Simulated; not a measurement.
Relaxation of B₂Ru

The calculation used DFT PBEsol, scalar-relativistic, plane waves, PAW. Settings: 420 eV cutoff, 18×18×14 k-mesh, Gaussian smearing of 0.10 eV, no spin polarisation.

What was changed in FeB2: Fe → Ru on all its sites, cell and atoms relaxed.

Command:

```bash
dft run input.yaml --threads 1 --pin off --max-ram 2560MiB --backend cpu --events-out ev --progress --plain --runs-dir out
```

Input:

```yaml
crystal:
  lattice:
    - [3.1910257503, 0.0, 0.0]
    - [-1.5955128752, 2.7635093639, 0.0]
    - [0.0, 0.0, 2.8338068566]
  atoms:
    - { symbol: Ru, position: [0.0, 0.0, 0.0] }
    - { symbol: B, position: [0.3333333333, 0.6666666667, 0.5] }
    - { symbol: B, position: [0.6666666667, 0.3333333333, 0.5] }
basis:
  ecutwfc: 420
kpoints:
  mp_grid: { grid: [18, 18, 14] }
hamiltonian:
  xc: pbesol
scf:
  occupations: { method: gaussian, width: 0.1 }
output:
  forces: true
  stress: true
  eigenvalues: true
relax:
  adjacent_minimum: "off"
  f_tol: 0.01
  max_steps: 60
  cell: { stress_tol: 0.1 }
```

F is the free energy. Steps run on the plane waves of an earlier cell, but the last one, and at times one on the way, on a freshly chosen basis, so a repeated geometry can differ a little in energy.

Steps:

| step | F − F(1) (eV) | largest force component (eV/Å) | V (Å³/atom) | P (GPa) |
| --- | --- | --- | --- | --- |
| 1 | 0.0000 | 0.000 | 8.330 | 0.13 |
| 2 | -0.0030 | 0.000 | 8.349 | -0.39 |
| 3 | -0.0039 | 0.000 | 8.334 | 0.49 |
| 4 | -0.0039 | 0.000 | 8.348 | -0.06 |
| 5 | -0.0040 | 0.000 | 8.348 | -0.06 |

Relaxed structure:

```xyz
3
Lattice="3.1710 0.0000 0.0000 -1.5855 2.7461 0.0000 0.0000 0.0000 2.8759" Properties=species:S:1:pos:R:3 pbc="T T T"
Ru    0.0000    0.0000    0.0000
B     0.0000    1.8308    1.4379
B     1.5855    0.9154    1.4379
```

It takes space group P6/mmm (No. 191, hexagonal). The conventional cell has a = 3.171 Å, b = 3.171 Å, c = 2.876 Å, α = 90.00°, β = 90.00°, γ = 120.00°. Around Ru (site symmetry 6/mmm) lie 12 B at 2.33 Å. B (site symmetry -6m2) has 3 B at 1.83 Å as nearest neighbours.

The run converged. Time: 16 s on 1 thread of Intel(R) Xeon(R) 6975P-C (Granite Rapids) (shared host), peak memory 0.47 GiB.